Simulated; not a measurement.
CSO under changes of volume

One of the cells (25.353 Å³/atom); the others are scaled copies at fixed shape and fractional positions:

```
CELL_PARAMETERS angstrom
3.29399 1.90179 2.02352
-3.29399 1.90179 2.02352
0.00000 -3.80357 2.02352
ATOMIC_POSITIONS crystal
S 0.54100 0.54100 0.54100
O 0.99149 0.99149 0.99149
C 0.79770 0.79770 0.79770
```

The cell comes from a database or a generator and needn't be the stable form of this composition.

```yaml
Program: an electronic-structure code
Functional: r2SCAN
Potentials_or_basis: built-in PAW
Cutoff: "500 eV (not typed: the program's choice for these potentials)"
k_mesh: 7 × 7 × 7
Occupations: fermi-dirac, width 0.05 eV
Spin: no spin polarisation
```

```csv
volume (Å³/atom),energy over the lowest point (meV/atom),pressure (GPa),gap on the mesh (eV),largest force (eV/Å)
23.831,6.41,2.6,5.53,1.712
24.338,0.83,1.0,5.47,1.058
24.845,0.00,-0.4,5.42,1.259
25.353,3.48,-1.7,5.37,1.590
25.860,10.86,-2.9,5.32,2.320
26.367,?,?,?,?
26.874,35.87,-4.9,5.22,3.640
```

What does the run at 26.367 Å³/atom give?

Energy over the lowest point 21.76 meV/atom; pressure -4.0 GPa; gap on the mesh 5.27 eV; largest force 3.002 eV/Å.

Worked out: A Birch-Murnaghan fit of order 3 (a polynomial in V^(-2/3)) to the other rows has its minimum at 24.68 Å³/atom with B0 = V·E''(V) = 68 GPa and B' = 3.8 at fixed shape and positions, which overstates the stiffness. It gives 21.76 meV/atom at 26.367 Å³/atom, against the run's 21.76, and -dE/dV = -4.0 GPa, against -4.0. A straight line through the other rows of the gap, of slope -2.55 eV per unit of ln V, gives 5.27 eV, against the run's 5.27.

Energies are extrapolated to zero smearing.

Caveats: odd divisions of the mesh miss points on the zone boundary, where band edges often lie, so the gap on the mesh can be too wide; the PAW data sets come from PBE, with cores solved anew for the run's functional, which leaves a small shift of forces and pressure; forces of over 1 eV/Å show positions far from the minimum, so gaps and moduli don't describe the material at rest.

A mesh can miss the band edges.

Time and hardware: 7 timed runs behind this (r2SCAN single point; inputs of 3 atoms) took 9.7 to 12 s of wall time each (median 10 s), on 2 threads of Arm Neoverse N1. Launch command: `dft run input.yaml --threads 2 --pin off --max-ram 5632MiB --backend cpu --events-out ev --progress --plain --runs-dir out`. The hosts were shared, so the times are rough. The program was a development build.
